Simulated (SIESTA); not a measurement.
Crystal: BiO.

```
CELL_PARAMETERS angstrom
3.88352 0.00000 0.00000
1.82374 3.42866 0.00000
1.82374 1.09562 3.24889
ATOMIC_POSITIONS crystal
Bi 0.00727 0.00727 0.00727
O 0.26773 0.26773 0.26773
```

The cell comes from a database or a generator and needn't be the stable form of this composition.

Base run:

* Program: SIESTA 5.4.2
* Functional: PBE
* Potentials or basis: PseudoDojo 0.4 standard (PBE files)
* Basis: SZP (energy shift 0.003 Ry)
* Grid cutoff: 800 Ry
* Energy shift: 0.003 Ry
* k mesh: 8 × 8 × 8
* Occupations: fermi-dirac, width 0.05 eV
* Spin: no spin polarisation

Its results: band gap on the k mesh none (metal or under the smearing width); pressure 5.4 GPa; largest force 0.012 eV/Å.

The run is repeated on the same cell with these changes: basis from SZP (energy shift 0.003 Ry) to DZDP (energy shift 0.003 Ry; two zetas on semicore shells). What comes out?

Band gap on the k mesh none (metal or under the smearing width); pressure 2.6 GPa; largest force 0.027 eV/Å.

Caveats: spin-orbit coupling is left out, which moves the levels of the heavy elements; the basis of atomic orbitals isn't converged, which shifts pressures, moduli and gaps; an odd number of electrons without spin polarisation forces a metal; a magnetic or distorted state may lie lower.

Of two timed runs behind this (PBE single point; inputs of 2 atoms), the shorter took 28 s of wall time and the longer 61 s, on one thread of Arm Neoverse V1. Launch command of the longer: `siesta BiO.fdf > BiO.out 2>&1`. The hosts were shared with other jobs, which can slow a run.
